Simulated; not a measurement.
# Stiffness of ScPt from strained cells

```
CELL_PARAMETERS angstrom
3.27000 0.00000 0.00000
0.00000 3.27000 0.00000
0.00000 0.00000 3.27000
ATOMIC_POSITIONS crystal
Sc 0.50000 0.50000 0.50000
Pt 0.00000 0.00000 0.00000
```

Atoms are numbered in the order listed.

The cell is COD entry 1537628, as deposited and not checked against the literature; nothing was relaxed.

Spin polarisation is left out, and whether a magnetic state lies lower isn't shown here.

No spin–orbit coupling, which matters for the heavy atoms here.

Level of theory: DFT, PBE, all-electron LAPW, scalar-relativistic.

Numerical set-up: a Γ-centred 11×11×11 k mesh, Fermi–Dirac smearing of 0.08 eV, basis error target 0.25 meV/atom, no spin polarisation.

The unstrained cell is at 4.32 GPa. Large strains and very small stresses are left out. Each strain is applied once, with fractional coordinates held (clamped ions), and σ below is the change of stress, positive in tension. One finite strain gives stress–strain coefficients at this pressure with an error of the order of the strain times third-order constants, a few per cent for each per cent of strain. In a metal the k mesh adds noise of tens of per cent to soft shears.

(1) With z strained by -1.5 % at fixed volume, the run gives σzz − σxx = -2.72 GPa and εzz − εxx = -0.0226. Which stiffness follows?

(2) Scaling the volume by 0.9700 and 1.0300 gives 9.41 GPa and -0.02 GPa. Combine this with the best C11 − C12 to estimate C11 and C12.

Results:

(1) C11 − C12 = (σzz − σxx)/(εzz − εxx) = 120 GPa.

(2) B = −ΔP/Δln V = 157.0 GPa = (C11 + 2 C12)/3; with C11 − C12 = 120.4 GPa, C11 = B + (2/3)(C11 − C12) = 237 GPa and C12 = B − (C11 − C12)/3 = 117 GPa.

Time and hardware: 4 timed runs behind this (inputs of 2 atoms) took 21 to 29 s of wall time each, on one thread (processor not recorded). The program was a development build.
